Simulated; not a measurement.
A TlCl3 cell: a packing that fell into a crystal (C2/m at 0.1 Å).

```yaml
crystal:
  lattice:
    - [6.25090, 1.56052, -1.07470]
    - [1.69904, 6.47313, -0.51218]
    - [-1.18687, -0.33416, 5.86991]
  atoms:
    - { symbol: Tl, position: [0.26119, 0.38499, 0.18106] }
    - { symbol: Tl, position: [0.93642, 0.03489, 0.18073] }
    - { symbol: Cl, position: [0.69002, 0.05372, 0.44235] }
    - { symbol: Cl, position: [0.16217, 0.05453, 0.91717] }
    - { symbol: Cl, position: [0.84819, 0.70957, 0.91365] }
    - { symbol: Cl, position: [0.34925, 0.71064, 0.44799] }
    - { symbol: Cl, position: [0.03564, 0.36564, 0.44491] }
    - { symbol: Cl, position: [0.50765, 0.36652, 0.91958] }
```

These are results of DFT PBE+D3(BJ), scalar-relativistic, plane waves, PAW, not measurements.

Cutoff 420 eV; k points 4×4×4 on the computed 8-atom cell (Γ-centred); Gaussian smearing, width 0.02 eV; no spin polarisation.

Q: Describe its local order.

A: Counting as bonded all pairs within 1.2 times the summed covalent radii, but none from a metal cation to another cation:

| atom → neighbour | mean count | mean length (Å) | spread (Å) |
| --- | --- | --- | --- |
| Cl → Tl | 2.00 | 2.64 | 0.05 |
| Tl → Cl | 6.00 | 2.64 | 0.05 |

Angles between all pairs of such bonds at an atom (mean ± spread): 94 ± 1° at Cl, 107 ± 35° at Tl.

Q: Does it have a gap?

A: It has a gap on the mesh of 1.73 eV. Levels at Γ next to the Fermi level (eV from it): -1.39, -1.34, -1.31, -1.30, -1.26, -0.87, 0.87, 1.77, 5.11, 6.31, 6.49, 6.83.

The final mesh leaves forces up to 0.22 eV/Å and stresses up to 1.2 GPa: the relaxation ran on a coarser mesh, so the cell's shape, its bonds and its energy belong partly to that mesh.

Spin-orbit coupling is left out, which matters for the bands of heavy elements.

Cost: 2 runs of about 2.2 core-minutes in all (earlier runs that led there not counted), on Intel Xeon Platinum 8488C (Sapphire Rapids) (shared hosts).